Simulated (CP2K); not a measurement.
Runs of CP2K 2026.2 on NbTe2. The structure is trigonal, space group P-3m1 (No. 164). The conventional cell has a = 3.720 Å, b = 3.720 Å, c = 7.148 Å, α = 90.00°, β = 90.00°, γ = 120.00°. Te (site symmetry 3m) is surrounded by 3 Nb at 2.81 Å. Nb (site symmetry -3m) is surrounded by 6 Te at 2.81 Å. Measurements of this composition are mostly on another form, of space group No. 12.

```tsv
level	U	PLUS_U_METHOD	gap on the mesh (eV)	largest force (eV/Å)
PBE+U	Nb d U = 6.0 eV	MULLIKEN	none	0.07
PBE+U	Nb d U = 2.0 eV	MULLIKEN	none	0.15
PBE+U	Nb d U = 4.0 eV	MULLIKEN	none	(a)
PBE	-	-	none	0.19
```

Alike in all rows: task single point; potentials or basis GTH_POTENTIALS Te GTH-PBE-q6, Nb GTH-PBE-q13; DZVP-MOLOPT-SR-GTH basis; no spin polarisation; cell as given; k mesh 6 × 6 × 3; smearing fermi-dirac 0.05 eV.

Fill in the values left out.

(a) 0.04.

Caveats: the basis of atomic orbitals isn't converged, which shifts pressures, moduli and gaps; this program's U acts on Mulliken populations of all basis functions of the shell, so it isn't the U of plane-wave codes (some runs); energies scatter by some meV and the pressure isn't listed (some runs); U without spin polarisation on a metal has little footing (some runs); the U is typed as a test and isn't derived for this compound (some runs).

A k mesh can miss the band edges, and the runs leave out spin-orbit coupling on Nb, Te.

A gap of «none» marks a metal or a gap under the smearing width.

Wall times with 3 atoms in the input: PBE single point, 33 s; PBE+U single point (3 runs), 42 to 52 s each. They ran on one thread of Arm Neoverse V2. Launch command: `OMP_NUM_THREADS=1 cp2k.psmp -i nbte2_scf.inp -o nbte2_scf.out`. This isn't a like-for-like benchmark. The hosts were shared, so the times are rough.
